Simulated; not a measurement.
# YbPd: equation of state

One table from this session's results is given with a row withheld; the runs are named, their logs left out.

Program: an electronic-structure code. Level of theory: DFT PBE, scalar-relativistic. These are calculated values, not measurements.

## The structure to begin with

Symmetry: Pm-3m, No. 221, cubic system. Conventional cell: a = 3.447 Å, b = 3.447 Å, c = 3.447 Å, α = 90.00°, β = 90.00°, γ = 90.00°. Yb (site symmetry m-3m) is surrounded by 8 Pd at 2.99 Å. Around Pd (site symmetry m-3m) lie 8 Yb at 2.99 Å.

Coordinates:

```cif
data_structure
_symmetry_space_group_name_H-M 'P 1'
_symmetry_Int_Tables_number 1
_cell_length_a 3.4470
_cell_length_b 3.4470
_cell_length_c 3.4470
_cell_angle_alpha 90.000
_cell_angle_beta 90.000
_cell_angle_gamma 90.000
_cell_volume 40.96
loop_
_atom_site_label
_atom_site_type_symbol
_atom_site_fract_x
_atom_site_fract_y
_atom_site_fract_z
_atom_site_occupancy
Yb1 Yb 0.50000 0.50000 0.50000 1
Pd1 Pd 0.00000 0.00000 0.00000 1
```

Structure: COD 1523885, as refined from experiment and not relaxed.

Atoms are numbered in the order of the input: Yb1, Pd2.

The first run:

Contents of input.yaml:

```yaml
crystal:
  lattice:
    - [3.3772319045, 0.0, 0.0]
    - [0.0, 3.3772319045, 0.0]
    - [0.0, 0.0, 3.3772319045]
  atoms:
    - { symbol: Yb, position: [0.5, 0.5, 0.5] }
    - { symbol: Pd, position: [0.0, 0.0, 0.0] }
kpoints:
  mp_grid: { grid: [11, 11, 11] }
scf:
  occupations: { method: fermi_dirac, width: 0.03 }
hamiltonian:
  xc: pbe
  pseudopotentials: { kind: all_electron, lapw: { basis_error: 0.00025 } }
output:
  forces: true
  stress: true
  eigenvalues: true
```

Command:

```
$ dft run input.yaml --threads 1 --pin off --max-ram 3072MiB --backend cpu --events-out ev --progress --plain --runs-dir out
```

Steps of the session up to this table: Volume × 0.9405, LAPW; Volume × 0.9405, PAW; Volume × 0.9405, crystal datasets; Volume × 0.98, LAPW; Volume × 0.98, PAW; Volume × 1.02, LAPW; Volume × 1.02, PAW; Volume × 1.06, LAPW; Volume × 1.06, PAW; Volume × 1.06, crystal datasets.

One of the session's tables, all rows but one given; the rest of the session is left out.

It belongs to the step «The equation of state». 

| method | volume (Å³/atom) | pressure (GPa) |
| --- | --- | --- |
| LAPW | 19.260 | 9.70 |
| LAPW | 20.069 | ? |
| LAPW | 20.478 | 3.68 |
| LAPW | 20.888 | 2.09 |
| LAPW | 21.707 | -0.60 |
| PAW | 19.260 | 9.70 |
| PAW | 20.069 | 5.49 |
| PAW | 20.478 | 3.68 |
| PAW | 20.888 | 2.09 |
| PAW | 21.707 | -0.60 |
| crystal datasets | 19.260 | 9.70 |
| crystal datasets | 20.478 | 3.68 |
| crystal datasets | 21.707 | -0.60 |

Q: Estimate the row for LAPW, 20.069 from the others.

**Answer.** pressure (GPa): 5.48. In the column «pressure (GPa)» it lies between crystal datasets, 20.478 (3.68) and PAW, 20.069 (5.49).

Limits of these values: No U acts on the open f shell, so these are results of the method and may differ from the real material's. Warnings in the runs' records: gradients without spin orbit, crystal datasets made.

Timing: 13 timed runs behind this (inputs of 2 atoms) needed 3.8 to 69 s of wall time each (median 15 s), on one thread (processor not recorded). The program was a development build.
